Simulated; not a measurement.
From K2TeBr6 to Rb2TeBr6

```yaml
crystal:
  lattice:
    - [0.00000, 5.41187, 5.41187]
    - [5.41187, 0.00000, 5.41187]
    - [5.41187, 5.41187, 0.00000]
  atoms:
    - { symbol: Br, position: [0.75180, 0.24820, 0.24820] }
    - { symbol: Br, position: [0.24820, 0.75180, 0.24820] }
    - { symbol: Br, position: [0.24820, 0.75180, 0.75180] }
    - { symbol: Br, position: [0.75180, 0.24820, 0.75180] }
    - { symbol: Br, position: [0.24820, 0.24820, 0.75180] }
    - { symbol: Br, position: [0.75180, 0.75180, 0.24820] }
    - { symbol: Te, position: [0.00000, 0.00000, 0.00000] }
    - { symbol: K, position: [0.25000, 0.25000, 0.25000] }
    - { symbol: K, position: [0.75000, 0.75000, 0.75000] }
```

Computed with plane-wave PAW DFT: r2SCAN, 500 eV cutoff, 4×4×4 Γ-centred mesh, gaussian occupations of width 0.022 eV. Spin: none. Single points at fixed atoms.

Now every K is replaced by Rb on the same fractional sites, and the cell goes from 35.22 to 36.39 Å³ an atom (a = 7.737 Å, b = 7.737 Å, c = 7.737 Å, α = 60.00°, β = 60.00°, γ = 60.00°; 4×4×4 Γ-centred mesh, fermi-dirac occupations of width 0.080 eV).

What changes?

The runs give:

```json
{"quantity": "gap on the mesh (eV)", "K2TeBr6": "2.20", "Rb2TeBr6": "2.19"}
{"quantity": "pressure (GPa)", "K2TeBr6": "0.3", "Rb2TeBr6": "-0.2"}
{"quantity": "formation energy (eV/atom)", "K2TeBr6": "-1.136", "Rb2TeBr6": "-1.187"}
```

Mean Bader charges in e: K +0.90 becomes Rb +0.89; Br -0.54 → -0.53, Te +1.45 → +1.43. Rb is about as electronegative as K (Pauling 0.82 against 0.82), and the charges barely move. The gap on the mesh goes from 2.20 to 2.19 eV.

Origins: K2TeBr6, a database entry at a slightly scaled volume; Rb2TeBr6, a known structure type with other elements put in, at an estimated volume. An invented cell need not be a known compound.

Caveats: atoms and cells are not relaxed; no spin-orbit coupling, which can shift gaps by tenths of an eV; pressure is positive in compression; a dash marks a value that doesn't apply or isn't given.

Timing: of two timed runs behind this (inputs of 9 atoms), the shorter took 65 s of wall time and the longer 1.7 min, on one thread (processor not recorded). The program was a development build.
